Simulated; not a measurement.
# SnO: a line through a two-coordinate scan

One line of a two-coordinate grid on SnO (P4/nmm, No. 129; 4 atoms in the cell): lattice constant a (and b) is varied, at lattice constant c = 4.632 Å.

Computed with an electronic-structure code (DFT PBEsol, scalar-relativistic, plane waves, PAW, unless a step's input says otherwise).

1 further run of the same task is left out (set aside as unsound or not needed).

**1. The starting structure**

It takes space group P4/nmm (No. 129, tetragonal). Conventional cell: a = 3.804 Å, b = 3.804 Å, c = 4.751 Å, α = 90.00°, β = 90.00°, γ = 90.00°. Around Sn (site symmetry 4mm) lie 4 O at 2.22 Å. O (site symmetry -4m2) is surrounded by 4 Sn at 2.22 Å.

Structure file:

```
CELL_PARAMETERS angstrom
3.80425 0.00000 0.00000
0.00000 3.80425 0.00000
0.00000 0.00000 4.75058
ATOMIC_POSITIONS crystal
Sn 0.00000 0.50000 0.24247
Sn 0.50000 0.00000 0.75753
O 0.00000 0.00000 0.00000
O 0.50000 0.50000 0.00000
```

This cell was relaxed beforehand with the same method: volume 17.19 Å³/atom, gap on the mesh none (metal).

**2. The scan**

The energy is mapped over the lattice constants a and c of the conventional cell.

- lattice constant a (and b): 5 values from 3.538 to 4.071 Å
- lattice constant c: 5 values from 4.513 to 4.988 Å

Nothing else is relaxed (fractional coordinates fixed). Energies count from the relaxed crystal. Points are written as (first, second).

**3. Point (3.538 Å, 4.632 Å)**

input.yaml reads:

```yaml
crystal:
  lattice:
    - [3.538, 0.0, 0.0]
    - [0.0, 3.538, 0.0]
    - [0.0, 0.0, 4.6318]
  atoms:
    - { symbol: Sn, position: [0.0, 0.5, 0.242465606] }
    - { symbol: Sn, position: [0.5, 0.0, 0.757534394] }
    - { symbol: O, position: [0.0, 0.0, 0.0] }
    - { symbol: O, position: [0.5, 0.5, 0.0] }
basis:
  ecutwfc: 520.0
kpoints:
  mp_grid: { grid: [10, 10, 8] }
hamiltonian:
  xc: pbesol
  pseudopotentials: { kind: paw, paw: { folder: soft_1 } }
scf:
  occupations: { method: gaussian, width: 0.15 }
output:
  forces: true
  stress: true
  eigenvalues: true
```

On the command line:

```sh
dft run input.yaml --threads 1 --pin off --max-ram 2048MiB --backend cpu --events-out ev --progress --plain --runs-dir out
```

Further runs follow: the other points of the line.

Q: Predict the outcome of this session. Wanted: for each run, lattice constant a; energy; slope; pressure; largest force on an atom.

As calculated:

| lattice constant a (and b) (Å) | step | energy (meV/atom) | slope (meV/atom per Å) | pressure (GPa) | band gap on the k-mesh (eV) | largest force on an atom (eV/Å) |
| --- | --- | --- | --- | --- | --- | --- |
| 3.538 | 3 | 194 | −1456 | 25.2 | 0.00 | 2.90 |
| 3.671 | 4 | 54 | −686 | 11.8 | 0.00 | 1.50 |
| 3.804 | 5 | 4.1 | −96 | 2.2 | 0.00 | 0.45 |
| 3.937 | 6 | 23 | 355 | −4.6 | 0.32 | 0.31 |
| 4.071 | 7 | 93 | 690 | −9.2 | 0.66 | 0.87 |

Energies count from the relaxed crystal. Slopes come from the forces (and the stress, where the cell changes), not from differences of energies.

Along the line the energy is lowest at 3.804 Å, 4.1 meV/atom from the zero. A fit to energies and slopes at the lowest point and its two neighbours puts the minimum at 3.8295 Å, with a curvature of about 3700 meV/atom per Å². The well is lopsided: two grid steps out, the energy rises by 190 meV/atom towards smaller values and 89 meV/atom towards larger ones. The highest point computed, at 3.538 Å, lies 190 meV/atom above the lowest. The gap on the mesh reads zero on part of the line; semilocal functionals close small gaps early. This is one cut through a surface in two coordinates; the map's lowest point lies off it. With the other coordinates free, the energies away from the reference would be the same or lower. The gap on the mesh closes on part of the grid.

**Sources of the measured values.**

The phase meant is tetragonal SnO (α-PbO type, P4/nmm). In ¹¹⁹Sn Mössbauer spectra of a reference powder, the major doublet has a quadrupole splitting of 1.38 ± 0.01 mm/s, stable from 20 to 300 K, and an isomer shift relative to BaSnO₃ that rises on cooling to 2.85 ± 0.01 mm/s at 20 K [1].

Resistivity of polycrystalline powder places the insulator–metal transition near 6 GPa, or near 5 GPa in the same paper's phase diagram [5]; earlier infrared and x-ray work quoted there gives about 5 GPa at room temperature, without structural change [5]. The superconducting onset is 1.3 K at 5.8 GPa and 1.7 K at 7.9 GPa, where zero resistivity is reached at 0.8 K [5]. By the criterion of a 10% resistivity drop, Tc peaks at 1.4 K at 9.3 GPa and falls to about 0.4 K at 16.2 GPa [5].

Tauc plots give an indirect gap of 0.68 eV from photoconductance of an ALD-grown transistor channel containing minority SnO₂, and a direct gap of 2.9 eV from absorption of an ALD film [6]. The exponent printed for the direct plot is that of an indirect gap, but the result lies near the usual direct gap of about 2.7 eV.

Unintentionally doped (001) MBE films have in-plane Seebeck coefficients at room temperature of 480 ± 45 and 523 ± 7 μV/K on YSZ(001), and 616 ± 26 μV/K for a textured film on Al₂O₃(0001), at Hall hole densities of 2.5, 3.8 and 4.8 × 10¹⁸ cm⁻³ respectively [2]. This rise with hole density is the reverse of simple single-band behaviour, so the films do not form a plain doping series.

A sputtered film annealed in air shows Raman peaks at 112.1 and 211 cm⁻¹, assigned to A1g and B1g respectively [4]; the positions are as usual, but the accepted labels are the reverse.

In mixed-valence films under copper oxide, the fitted Sn²⁺ 4d5/2 and 4d3/2 levels lie at 25.6 and 26.7 eV [4]. A calculation without spin-orbit coupling gives a single 4d level, to be compared with their weighted mean, about 0.4 eV deeper than 4d5/2.

Least secure are two XPS features of a mixed SnO₂/SnO powder: an O 1s component at 530.1 eV, which overlaps strongly with that of SnO₂, and a valence-band shoulder near 2.8 eV, attributed to Sn 5s-derived states of SnO by comparison with a summed spectrum [3].

Sources

[1] "Debye Temperature Evaluation for Secondary Battery Cathode of α-SnxFe1−xOOH Nanoparticles Derived from the 57Fe- and 119Sn-Mössbauer Spectra" (2024, doi:10.3390/ijms25052488)
[2] "Plasma-assisted molecular beam epitaxy of SnO(001) films: Metastability, hole transport properties, Seebeck coefficient, and effective hole mass" (2020, arXiv:2007.13448)
[3] "Structural and electronic phase evolution of Tin dioxide" (2016, arXiv:1606.08137)
[4] "Low Temperature Processed Complementary Metal Oxide Semiconductor (CMOS) Device by Oxidation Effect from Capping Layer" (2015, doi:10.1038/srep09617)
[5] "Superconductivity in SnO: a Nonmagnetic Analog to Fe-based Superconductors?" (2010, arXiv:1009.3787)
[6] "Defect density of states of tin oxide and copper oxide p-type thin-film transistors" (2024, arXiv:2412.09533)

Time and hardware: 7 timed runs behind this (inputs of 4 atoms) needed 18 s to 9.2 min of wall time each (median 21 s), on one thread of Intel Xeon Platinum 8175M (Skylake/Cascade Lake). For example: PBEsol single point (5 runs), 18 to 22 s each; PBEsol cell relaxation, 2.7 min. This isn't a like-for-like benchmark. The hosts were shared, and the program was a development build.
